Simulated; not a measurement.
Nb2AsC:

```
Nb As C
1.0
     3.35724    0.00000    0.00000
    -1.67862    2.90746    0.00000
     0.00000    0.00000   11.93196
Nb As C
4 2 2
Direct
  0.33333 0.66667 0.09467
  0.66667 0.33333 0.59467
  0.66667 0.33333 0.90533
  0.33333 0.66667 0.40533
  0.33333 0.66667 0.75000
  0.66667 0.33333 0.25000
  0.00000 0.00000 0.00000
  0.00000 0.00000 0.50000
```

The cell comes from a database or a generator and needn't be the stable form of this composition.

```yaml
Program: an electronic-structure code
Task: relaxation of cell and atoms
Functional: r2SCAN
Potentials_or_basis: built-in PAW
Cutoff: "500 eV (not typed: the program's choice for these potentials)"
k_mesh: 9 × 9 × 3
Occupations: fermi-dirac, width 0.05 eV
Spin: no spin polarisation
```

At the start: volume 14.56 Å³/atom.

**Question.** Where does the relaxation end?

**Answer.** It ends after 6 steps and the volume is 14.38 Å³/atom (-1.2 %); space group P6_3/mmc (No. 194, to 0.05 Å).

The path:
```
step  energy change (eV)  largest force (eV/Å)  volume (Å³)
   1              0.0000                0.2608       116.47
   2             -0.0020                0.2365       113.87
   3             -0.0171                0.0208       115.03
   4             -0.0172                0.0031       115.09
   5             -0.0172                0.0007       115.08
   6             -0.0166                0.0007       115.08
```

Final structure:
```
Nb As C
1.0
     3.34363    0.00000    0.00000
    -1.67182    2.89567    0.00000
     0.00000    0.00000   11.88542
Nb As C
4 2 2
Direct
  0.33333 0.66667 0.09405
  0.66667 0.33333 0.59405
  0.66667 0.33333 0.90595
  0.33333 0.66667 0.40595
  0.33333 0.66667 0.75000
  0.66667 0.33333 0.25000
  0.00000 0.00000 0.00000
  0.00000 0.00000 0.50000
```

Caveat: the plane-wave basis is chosen anew once the cell has moved, so the energies of steps on either side of that aren't comparable; the PAW data sets come from PBE, with cores solved anew for the run's functional, which leaves a small shift of forces and pressure.

Run time: the r2SCAN cell relaxation behind this (8 atoms in its input) took 55 s of wall time on 4 threads of Intel Xeon at 2.5 GHz (Skylake/Cascade Lake), with a peak memory of 0.84 GiB. Launch command: `dft run input.yaml --threads 4 --pin off --max-ram 11264MiB --backend cpu --events-out ev --progress --plain --runs-dir out`. The host was shared, and the program was a development build.
